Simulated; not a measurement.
Geometry optimisation: input, command and trajectory.

```yaml
crystal:
  lattice:
    - [2.7487039148, 0.0, 0.0]
    - [0.0, 2.7487039148, 0.0]
    - [0.0, 0.0, 3.7316863032]
  atoms:
    - { symbol: Nb, position: [0.5, 0.5, 0.5] }
    - { symbol: Ir, position: [0.0, 0.0, 0.0] }
basis:
  ecutwfc: 500
kpoints:
  mp_grid: { grid: [14, 14, 12] }
hamiltonian:
  xc: r2scan
scf:
  occupations: { method: gaussian, width: 0.1 }
output:
  forces: true
  stress: true
  eigenvalues: true
relax:
  adjacent_minimum: "off"
  f_tol: 0.008
  max_steps: 50
  cell: { stress_tol: 0.08, p_target: 40.0 }
```

```bash
dft run input.yaml --threads 1 --pin off --max-ram 1331MiB --backend cpu --events-out ev --progress --plain --runs-dir out
```

The calculation used DFT r2SCAN, scalar-relativistic, plane waves, PAW.

Of 6 frames 5 are shown, positions in Å and forces in eV/Å; the SCF threshold varies from step to step. Steps run on the plane waves of an earlier cell, with a Pulay correction in the pressure. The basis is chosen afresh for the last frame, the zero of the energies, and at times for earlier ones too; energy and pressure step there, also at an unchanged geometry. The relaxation lowers the enthalpy F + PV at the target pressure, so the free energy itself can rise. The mark taken_back stands on steps that the optimiser undid.

```xyz
2
Lattice="2.7487 0.0000 0.0000 0.0000 2.7487 0.0000 0.0000 0.0000 3.7317" Properties=species:S:1:pos:R:3:forces:R:3 pbc="T T T" step=1 free_energy_over_end_meV_per_atom=8.61 pressure_GPa=41.14
Nb    1.3744    1.3744    1.8658    0.0000    0.0000    0.0000
Ir    0.0000    0.0000    0.0000    0.0000    0.0000    0.0000
2
Lattice="2.7479 0.0000 0.0000 0.0000 2.7479 0.0000 0.0000 0.0000 3.7647" Properties=species:S:1:pos:R:3:forces:R:3 pbc="T T T" step=2 free_energy_over_end_meV_per_atom=-19.94 pressure_GPa=37.37 taken_back
Nb    1.3740    1.3740    1.8824    0.0000    0.0000    0.0000
Ir    0.0000    0.0000    0.0000    0.0000    0.0000    0.0000
2
Lattice="2.7452 0.0000 0.0000 0.0000 2.7452 0.0000 0.0000 0.0000 3.7478" Properties=species:S:1:pos:R:3:forces:R:3 pbc="T T T" step=3 free_energy_over_end_meV_per_atom=2.15 pressure_GPa=40.25
Nb    1.3726    1.3726    1.8739    0.0000    0.0000    0.0000
Ir    0.0000    0.0000    0.0000    0.0000    0.0000    0.0000
2
Lattice="2.7469 0.0000 0.0000 0.0000 2.7469 0.0000 0.0000 0.0000 3.7465" Properties=species:S:1:pos:R:3:forces:R:3 pbc="T T T" step=4 free_energy_over_end_meV_per_atom=-1.01 pressure_GPa=39.88
Nb    1.3735    1.3735    1.8732    0.0000    0.0000    0.0000
Ir    0.0000    0.0000    0.0000    0.0000    0.0000    0.0000
2
Lattice="2.7464 0.0000 0.0000 0.0000 2.7464 0.0000 0.0000 0.0000 3.7467" Properties=species:S:1:pos:R:3:forces:R:3 pbc="T T T" step=6 free_energy_over_end_meV_per_atom=0.00 pressure_GPa=40.00
Nb    1.3732    1.3732    1.8733    0.0000    0.0000    0.0000
Ir    0.0000    0.0000    0.0000    0.0000    0.0000    0.0000
```

Spin–orbit coupling is left out, which can shift energies with elements as heavy as these.

The run behind this (2 atoms in its input) took 58 s of wall time on one thread (processor not recorded). The program was a development build.
